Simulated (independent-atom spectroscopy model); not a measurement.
# Neutron scattering length density of TiCl₃

Material: TiCl₃, density 2.664 g/cm³ (from a cell in the Crystallography Open Database). Calculated from tabulated bound coherent scattering lengths (real part) and cross sections, with absorption scaled as 1/v; nuclear scattering only.

Input settings:

```yaml
task: "neutron"
elements: ["Ti", "Cl"]
counts: [1, 3]
density: 2.664   # g/cm^3
wavelength: 6.0   # A
hydrogen: "none present"
```

Wavelength 6 Å.

| Item | Value |
| --- | --- |
| Scattering length density | 2.64 × 10⁻⁶ Å⁻² |
| Critical q | 0.0115 Å⁻¹ |
| Absorption coefficient | 3.70 cm⁻¹ |
| Incoherent coefficient | 0.195 cm⁻¹ |
| N × coherent cross section (no crystal structure) | 0.375 cm⁻¹ |
| 1/e length, absorption and incoherent | 2.57 mm |
| X-ray scattering length density at Cu Kα (rₑNΣf₁, Henke) | 21.8 × 10⁻⁶ Å⁻² |
